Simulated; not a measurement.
## Gd on a Ti site in SrTiO3: two starts of the same cell

Computed with a plane-wave PAW code (scalar-relativistic, PAW set soft_2): PBEsol, collinear spin, 420 eV cutoff, k-mesh 3×3×3.

The host crystal:

```xyz
5
Lattice="3.8911 0.0000 0.0000 0.0000 3.8911 0.0000 0.0000 0.0000 3.8911" Properties=species:S:1:pos:R:3 pbc="T T T"
Sr    0.0000    0.0000    0.0000
Ti    1.9456    1.9456    1.9456
O     1.9456    0.0000    1.9456
O     1.9456    1.9456    0.0000
O     0.0000    1.9456    1.9456
```

The dopant sits at (0.500, 0.500, 0.500) in fractions of that cell, in a supercell of 35 atoms (matrix rows [[-1,1,-1],[2,1,0],[0,-2,-1]]). It takes 1 of 7 such atoms, so the crystal is heavily doped. Both runs start Gd with the same moment, and its neighbours at different places; then the atoms relax.

```csv
start,starting moment on Gd (μB),final moment along the start's (μB),moment of the cell (μB),"4f electrons (Löwdin, with covalent weight)",nearest neighbours (Å),gap on the mesh (eV),carrier in a band of the host
first (1.95 Å to the neighbours),7,6.44,6.00,7.1,6 O at 2.12,0.00,yes
second (2.22 Å to the neighbours),7,6.45,6.00,7.1,6 O at 2.12,0.00,yes
```

Q: Which start ends lower?

A: Neither: both end within 0.01 eV.

Caveats: Gd without a U keeps its half-filled shell, but its 4f levels lie too near the Fermi level; a carrier lies in a band of the host or at its edge, so the energy may hold band filling; open f or d shells may hold a state above the lowest; the supercell is small; the atoms kept the symmetry of the start, so a distorted state could lie lower.

Time and hardware: 6 of the runs behind this took 1.3 s to 3.8 min of wall time each (median 12 s), on 8 threads of Arm Neoverse V1. For example: PBEsol cell relaxation (5 atoms), 2.9 s; PBEsol single point (35 atoms), 5.2 s; PBEsol phonon run, 19 s; PBEsol relaxation (2 runs, 35 atoms), 2.1 to 3.8 min each. The times give a sense of scale, and aren't a controlled comparison. The machines were shared, so the times are rough. The program was a development build.
